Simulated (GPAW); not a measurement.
## HfPbO3 in GPAW: the effect of volume scale

HfPbO3:

```
Pb Hf O
1.0
     4.15548    0.00000    0.00000
     0.00000    4.15548    0.00000
     0.00000    0.00000    4.15548
Pb Hf O
1 1 3
Cartesian
  0.0000 0.0000 0.0000
  2.0777 2.0777 2.0777
  2.0777 2.0777 0.0000
  2.0777 0.0000 2.0777
  0.0000 2.0777 2.0777
```

The cell comes from a database or a generator and needn't be the stable form of this composition.

Alike in all runs:

| Item | Value |
| --- | --- |
| Program | GPAW 26.7.0 |
| Task | dielectric tensor |
| Functional | PBE |
| Potentials or basis | GPAW PAW data sets (gpaw-data 1.2.1) |
| Cutoff | 600 eV |
| Basis | pw |
| k mesh | 5 × 5 × 5 |
| Occupations | fermi-dirac, width 0.001 eV |
| Spin | no spin polarisation |

One run gave: gap on the mesh 2.92 eV; dielectric constant 6.12 mean. Which volume scale did it use?
A. 1
B. 1.04
C. 1.02

A.

| volume scale | gap on the mesh (eV) | dielectric constant (mean) |
| --- | --- | --- |
| 1 | 2.92 | 6.12 |
| 1.02 | 2.84 | 6.14 |
| 1.04 | 2.76 | 6.15 |

Caveats: the long-wavelength limit can be off by several per cent where d states take part; spin-orbit coupling is left out, which as a rule narrows the gap of such compounds by several tenths of an eV; an odd mesh through Γ misses points on the zone boundary, where band edges often lie.

Timing: 3 timed runs behind this (inputs of 5 atoms) took 1.9 to 2 min of wall time each, on one thread of Arm Neoverse V1. The hosts were shared with other jobs, which can slow a run.
